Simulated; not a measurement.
The system is InTe.

```
Te In
1.0
     0.00000    3.08000    3.08000
     3.08000    0.00000    3.08000
     3.08000    3.08000    0.00000
Te In
1 1
Cartesian
  3.0800 3.0800 3.0800
  0.0000 0.0000 0.0000
```

Base run:

- Program: an electronic-structure code
- Functional: PBEsol
- Potentials or basis: all-electron LAPW, scalar-relativistic
- Cutoff: 199 eV (chosen from the basis error)
- Basis error allowed: 0.001 eV/atom
- k mesh: 8 × 8 × 8
- Occupations: fermi-dirac, width 0.05 eV
- Spin: no spin polarisation

Its results: pressure 0.2 GPa.

Question: The run is repeated on the same cell with these changes: functional from PBEsol to r2SCAN. What comes out?

Answer: Pressure 1.9 GPa.

Run times: of two timed runs behind this (inputs of 2 atoms), the shorter took 9.5 s of wall time and the longer 14 s, on one thread of Intel Xeon Platinum 8375C (Ice Lake). The hosts were shared, and the program was a development build.
